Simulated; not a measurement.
## LaOF

Computed with an electronic-structure code (plane waves, PAW, 420 eV cutoff): HSE06, scalar-relativistic, no spin polarisation, Γ-centred 6×6×6 mesh, 0.05 eV Gaussian smearing; PAW files: the program's generated set soft_2.

```xyz
6
Lattice="2.0208 1.1667 6.7459 -2.0208 1.1667 6.7459 0.0000 -2.3335 6.7459" Properties=species:S:1:pos:R:3 pbc="T T T"
La    0.0000    0.0000    4.8843
La    0.0000    0.0000   15.3536
O     0.0000    0.0000    2.4920
O     0.0000    0.0000   17.7458
F     0.0000    0.0000    7.5083
F     0.0000    0.0000   12.7296
```

The chain of runs began from a cell as deposited in COD, expanded in volume.

Q: Which orbitals make up the states within about 0.6 eV of each band edge?

A: Valence edge: O 2p 86 %. Conduction edge: La 5d 70 %, La 4f 16 %, O 2p 11 %. Shares are among the projected shells; the gap is 5.86 eV.

Density of states (tetrahedra, averaged over 0.5 eV; states/eV per cell of 6 atoms; energy in eV from the Fermi level; projections on Löwdin-orthogonalised atomic orbitals, summed over sites):

| E | total | O 2p | F 2p | La 5d | La 4f | La 5p |
| --- | --- | --- | --- | --- | --- | --- |
| -6.60 | 8.9 | 0.2 | 8.1 | 0.4 | 0.1 | 0.1 |
| -6.10 | 0.0 | 0.0 | 0.0 | 0.0 | 0.0 | 0.0 |
| -5.60 | 0.0 | 0.0 | 0.0 | 0.0 | 0.0 | 0.0 |
| -5.10 | 0.0 | 0.0 | 0.0 | 0.0 | 0.0 | 0.0 |
| -4.60 | 7.7 | 5.4 | 0.5 | 1.2 | 0.1 | 0.3 |
| -4.10 | 8.7 | 6.6 | 0.5 | 0.9 | 0.3 | 0.3 |
| -3.60 | 5.7 | 4.7 | 0.2 | 0.4 | 0.2 | 0.1 |
| -3.10 | 1.9 | 1.6 | 0.0 | 0.1 | 0.1 | 0.1 |
| -2.60 | 0.0 | 0.0 | 0.0 | 0.0 | 0.0 | 0.0 |
| -2.10 | 0.0 | 0.0 | 0.0 | 0.0 | 0.0 | 0.0 |
| -1.60 | 0.0 | 0.0 | 0.0 | 0.0 | 0.0 | 0.0 |
| -1.10 | 0.0 | 0.0 | 0.0 | 0.0 | 0.0 | 0.0 |
| -0.60 | 0.0 | 0.0 | 0.0 | 0.0 | 0.0 | 0.0 |
| -0.10 | 0.0 | 0.0 | 0.0 | 0.0 | 0.0 | 0.0 |
| 0.40 | 0.0 | 0.0 | 0.0 | 0.0 | 0.0 | 0.0 |
| 0.90 | 0.0 | 0.0 | 0.0 | 0.0 | 0.0 | 0.0 |
| 1.40 | 0.0 | 0.0 | 0.0 | 0.0 | 0.0 | 0.0 |
| 1.90 | 0.0 | 0.0 | 0.0 | 0.0 | 0.0 | 0.0 |
| 2.40 | 0.0 | 0.0 | 0.0 | 0.0 | 0.0 | 0.0 |
| 2.90 | 0.3 | 0.0 | 0.0 | 0.2 | 0.0 | 0.0 |
| 3.40 | 2.6 | 0.3 | 0.1 | 1.7 | 0.4 | 0.0 |
| 3.90 | 1.2 | 0.1 | 0.0 | 0.6 | 0.3 | 0.0 |

Formal charges La³⁺, O²⁻, F⁻ balance and leave closed shells on every ion, so a band insulator is expected, and the gap is 5.86 eV.

The lowest excitation takes an electron from O back to La, as in ionic insulators.

These numbers lack spin–orbit coupling.

Time and hardware: the HSE06 single point behind this (6 atoms in its input) took 12 min of wall time on 4 threads of Arm Neoverse V1, with a peak memory of 4.4 GiB. Command: `dft run input.yaml --threads 4 --pin off --max-ram 8192MiB --backend cpu --events-out ev --progress --plain --runs-dir out`. The host was shared with other jobs. The program was a development build.
